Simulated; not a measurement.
Below is a relaxed structure of LiTaO3. It was relaxed at this level from a cell as deposited in COD.

Method: DFT PBE, scalar-relativistic, plane waves, PAW. Cutoff 420 eV, Γ-centred mesh, Gaussian smearing, no spin polarisation.

```cif
data_structure
_symmetry_space_group_name_H-M 'P 1'
_symmetry_Int_Tables_number 1
_cell_length_a 5.5237
_cell_length_b 5.5237
_cell_length_c 5.5237
_cell_angle_alpha 56.050
_cell_angle_beta 56.050
_cell_angle_gamma 56.050
_cell_volume 108.27
loop_
_atom_site_label
_atom_site_type_symbol
_atom_site_fract_x
_atom_site_fract_y
_atom_site_fract_z
_atom_site_occupancy
Li1 Li 0.28726 0.28726 0.28726 1
Li2 Li 0.78726 0.78726 0.78726 1
Ta1 Ta 0.00528 0.00528 0.00528 1
Ta2 Ta 0.50528 0.50528 0.50528 1
O1 O 0.73171 0.12372 0.36762 1
O2 O 0.36762 0.73171 0.12372 1
O3 O 0.12372 0.36762 0.73171 1
O4 O 0.62372 0.23171 0.86762 1
O5 O 0.23171 0.86762 0.62372 1
O6 O 0.86762 0.62372 0.23171 1
```

Formation energies are uncorrected and refer to the elements' standard structures at the same level (O₂ as a molecule).

**Question.** Find its symmetry and describe it.

**Answer.** R3c (No. 161), the lithium niobate type. Conventional cell: a = 5.191 Å, c = 13.920 Å. Li has 3 O at 2.07 Å, 3 O at 2.31 Å and 4 Ta at 3.03–3.08 Å; around Ta lie 3 O at 1.92 Å, 3 O at 2.09 Å and 4 Li at 3.03–3.08 Å; around O lie 1 Ta at 1.92 Å, 1 Li at 2.07 Å, 1 Ta at 2.09 Å and 1 Li at 2.31 Å.

**Question.** How far does it lie from the elements in energy?

**Answer.** −2.709 eV/atom. It lies below the elements, which doesn't yet make it stable against other compounds or structures.

**Question.** Is it a metal?

**Answer.** No, the gap on the 6×6×6 mesh is 3.80 eV.

The last run used a 6×6×6 mesh for its 10-atom cell and Gaussian smearing of 0.02 eV. These runs have no spin–orbit coupling, which can matter for Ta. Kohn–Sham gaps at this level usually fall short of measured ones. Symmetry constrained the relaxation, so the result can be a saddle point.

Wall time of the runs with 10 atoms in the input, where recorded: PBE single point, 11 s; PBE cell relaxation (2 runs), 60 s to 1.7 min each. They ran on one thread of Intel Xeon Platinum 8259CL (Skylake/Cascade Lake). Launch command: `dft run input.yaml --threads 1 --pin off --max-ram 2560MiB --backend cpu --events-out ev --progress --plain --runs-dir out`. This isn't a like-for-like benchmark. The hosts were shared with other jobs. The program was a development build.
